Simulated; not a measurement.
HfTc, DFT, PBEsol, all-electron PAW with datasets made for the crystal, scalar-relativistic, run on 1 thread of Intel(R) Xeon(R) Platinum 8488C (Sapphire Rapids) on a shared host.

The geometry is COD entry 1523439, unchecked; take it as a test cell. The listed cell was then made from it by scaling, straining or moving an atom.

Command: `dft run input.yaml --threads 1 --pin off --max-ram 3072MiB --backend cpu --events-out ev --progress --plain --runs-dir out`

```yaml
crystal:
  lattice:
    - [3.3341339293, 0.0, 0.0]
    - [0.0, 3.3341339293, 0.0]
    - [0.0, 0.0, 3.3341339293]
  atoms:
    - { symbol: Hf, position: [0.0, 0.0, 0.0] }
    - { symbol: Tc, position: [0.5, 0.5, 0.5] }
kpoints:
  mp_grid: { grid: [13, 13, 13] }
scf:
  occupations: { method: fermi_dirac, width: 0.05 }
hamiltonian:
  xc: pbesol
  pseudopotentials: { kind: all_electron, datasets: crystal }
output:
  forces: true
  stress: true
  eigenvalues: true
  efg: { contact_densities: true }
```

How large is the problem that the program sets up?

84 irreducible k-points, 619 plane waves at Γ, 28 bands.

Estimate the wall time and the peak memory.

20 s of wall time for 12 SCF iterations, with a peak of 0.74 GiB. Times on shared machines scatter by tens of per cent.

And the same cell and mesh by PAW (frozen-core files), asked for forces, stress, eigenvalues, efg, on the same hardware?

6 s, peak memory 0.48 GiB.
